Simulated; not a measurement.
Runs of the program on YZn. It takes space group Pm-3m (No. 221, cubic). Conventional cell: a = 3.560 Å, b = 3.560 Å, c = 3.560 Å, α = 90.00°, β = 90.00°, γ = 90.00°. Around Y (site symmetry m-3m) lie 8 Zn at 3.08 Å. Zn (site symmetry m-3m) has 8 Y at 3.08 Å as nearest neighbours.

| level | gap on the mesh (eV) | pressure (GPa) | relaxed volume (Å³/atom) |
| --- | --- | --- | --- |
| PBE | none | 0.0 | 22.95 |
| revPBE | none | 0.0 | (b) |
| PBEsol | none | 0.0 | 21.87 |
| BLYP | none | 0.0 | 23.85 |
| LDA | none | 0.0 | (a) |

Alike in all rows: task relaxation of cell and atoms; potentials or basis built-in PAW; no spin polarisation; cell relaxed; k mesh 8 × 8 × 8; cutoff (eV) 420; smearing fermi-dirac 0.05 eV.

Problem. Estimate the missing entries.

Solution. (a) 21.00; (b) 23.54.

Caveats: the plane-wave basis is chosen anew once the cell has moved, so the energies of steps on either side of that aren't comparable; the PAW data sets come from PBE, with cores solved anew for the run's functional, which leaves a small shift of forces and pressure (some runs).

A k mesh can miss the band edges, and the runs leave out spin-orbit coupling on Y.

A gap of «none» marks a metal or a gap under the smearing width.

Wall time of the runs with 2 atoms in the input: PBE cell relaxation, 1.8 s; PBEsol cell relaxation, 1.9 s; LDA cell relaxation, 2.2 s; revPBE cell relaxation, 2.3 s; BLYP cell relaxation, 2.6 s. They ran on 2 threads of Intel Xeon 6975P-C (Granite Rapids). The times give a sense of scale, and aren't a controlled comparison. The hosts were shared with other jobs. The program was a development build.
